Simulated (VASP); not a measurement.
YS:

```xyz
2
Lattice="0.0000 2.7437 2.7437 2.7437 0.0000 2.7437 2.7437 2.7437 0.0000" Properties=species:S:1:pos:R:3 pbc="T T T"
Y     2.7437    2.7437    2.7437
S     0.0000    0.0000    0.0000
```

- Program: VASP 6.6.1
- Task: relaxation of cell and atoms
- Functional: PBEsol
- Dispersion: D3(BJ)
- Potentials or basis: VASP PAW PBE potentials, release 64 (Y_sv, S)
- Cutoff: 520 eV
- k mesh: 10 × 10 × 10
- Occupations: gaussian, width 0.02 eV
- Spin: no spin polarisation

At the start: pressure -4.8 GPa; volume 20.65 Å³/atom.

Where does the relaxation end?

Over 6 steps the energy falls by 15.1 meV/atom and the volume is 19.69 Å³/atom (-4.7 %); space group Fm-3m (No. 225, to 0.05 Å).

Step by step:
```csv
step,energy change (eV),largest force (eV/Å),pressure (GPa),volume (Å³)
1,0.0000,0.0000,-4.80,41.31
2,-0.0039,0.0000,5.27,37.71
3,-0.0302,0.0000,-0.04,39.39
4,-0.0302,0.0000,0.08,39.35
5,-0.0302,0.0000,-0.06,39.40
6,-0.0302,0.0000,0.00,39.38
```

Final structure:
```
Y S
1.0
     0.00000    2.70023    2.70023
     2.70023    0.00000    2.70023
     2.70023    2.70023    0.00000
Y S
1 1
Direct
  0.50000 0.50000 0.50000
  0.00000 0.00000 0.00000
```

Caveat: the PAW data sets were made with another functional, which shifts forces and pressure a little; pairwise dispersion overbinds metals, which lowers pressure and volume.

Time and hardware: the PBEsol+D3(BJ) cell relaxation behind this (2 atoms in its input) took 3.7 min (wall time) on one MPI rank of AMD EPYC 7R13 (Zen 3). The command was `mpirun -np 1 vasp_std > vasp.out`. The host was shared with other jobs, which can slow a run.
